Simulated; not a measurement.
The system is BaHCl.

```
CELL_PARAMETERS angstrom
4.40800 0.00000 0.00000
0.00000 4.40800 0.00000
0.00000 0.00000 7.20200
ATOMIC_POSITIONS crystal
Ba 0.50000 0.00000 0.78500
Ba 0.00000 0.50000 0.21500
Cl 0.50000 0.00000 0.35000
Cl 0.00000 0.50000 0.65000
H 0.50000 0.50000 0.00000
H 0.00000 0.00000 0.00000
```

Base run:

* Program: an electronic-structure code
* Functional: PBE0
* Potentials or basis: built-in PAW
* Cutoff: 420 eV
* Density cutoff: 1680 eV
* k mesh: 4 × 4 × 4
* Occupations: fixed
* Spin: no spin polarisation

Its results: band gap on the k mesh 5.11 eV, direct; largest force 0.371 eV/Å.

Task: The run is repeated on the same cell with these changes: functional from PBE0 to HSE06; level from pbe0 to hse06. What comes out?

Result: Band gap on the k mesh 4.38 eV, direct; largest force 0.375 eV/Å.

Caveats: spin-orbit coupling is left out, which moves the levels of the heavy elements; the PAW data sets come from PBE, with cores solved anew for the run's functional, which leaves a small shift of forces and pressure.

Not every run made on this cell is shown here.

Wall-clock times with 6 atoms in the input: HSE06 band structure, 32 s; PBE0 band structure, 36 s. They ran on one NVIDIA H100 GPU, with 2 threads of AMD EPYC 7R13 (Zen 3). The times give a sense of scale, and aren't a controlled comparison. The hosts were shared, and the program was a development build.
